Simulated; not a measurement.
# InGaP2: the cost of one run

Computed with an electronic-structure code (DFT PBE, scalar-relativistic, plane waves, PAW, unless a step's input says otherwise).

## Step 1: Starting point

It takes space group R3m (No. 160, trigonal). Conventional cell: a = 4.055 Å, b = 4.055 Å, c = 19.903 Å, α = 90.00°, β = 90.00°, γ = 120.00°. In (site symmetry 3m) has 4 P at 2.52 to 2.58 Å as nearest neighbours. Ga (site symmetry 3m) has 4 P at 2.38 to 2.45 Å as nearest neighbours. Around P (site symmetry 3m) lie 1 Ga at 2.38 Å and 3 In at 2.52 Å. P (site symmetry 3m) is surrounded by 3 Ga at 2.45 Å and 1 In at 2.58 Å.

Coordinates:

```
CELL_PARAMETERS angstrom
2.02737 1.17050 6.63434
-2.02737 1.17050 6.63434
0.00000 -2.34101 6.63434
ATOMIC_POSITIONS crystal
In 0.50025 0.50025 0.50025
Ga 0.00022 0.00022 0.00022
P 0.11958 0.11958 0.11958
P 0.62996 0.62996 0.62996
```

It goes back to an entry of the Materials Project, which need not be the stable form.

The cell is taken as given, not relaxed at this level.

## Step 2: Setting up a strain scan

The cell is strained by ε times the Voigt pattern (1, -1, 0, 0, 0, 0) (xx, yy, zz, yz, xz, xy; engineering shear), with fractional coordinates fixed (clamped ions). The stress on the pattern is the sum of the stress components weighted by it, tension positive.

## Step 3: Point ε = -0.1500

input.yaml reads:

```yaml
crystal:
  lattice:
    - [1.7232660003, 1.3460791795, 6.6343427726]
    - [-1.7232660003, 1.3460791795, 6.6343427726]
    - [0.0, -2.692158359, 6.6343427726]
  atoms:
    - { symbol: In, position: [0.500247, 0.500247, 0.500247] }
    - { symbol: Ga, position: [0.000219, 0.000219, 0.000219] }
    - { symbol: P, position: [0.119575, 0.119575, 0.119575] }
    - { symbol: P, position: [0.629958, 0.629958, 0.629958] }
basis:
  ecutwfc: 420
kpoints:
  mp_grid: { grid: [12, 12, 12] }
hamiltonian:
  xc: pbe
scf:
  occupations: { method: gaussian, width: 0.2 }
output:
  forces: true
  stress: true
  eigenvalues: true
```

Launch:

```sh
$ dft run input.yaml --threads 1 --pin off --max-ram 2560MiB --backend cpu --events-out ev --progress --plain --runs-dir out
```

What time and memory should one allow on 1 thread of Intel Xeon at 2.70GHz, shared host?

About 1.7 min, with a peak of 1 GiB.
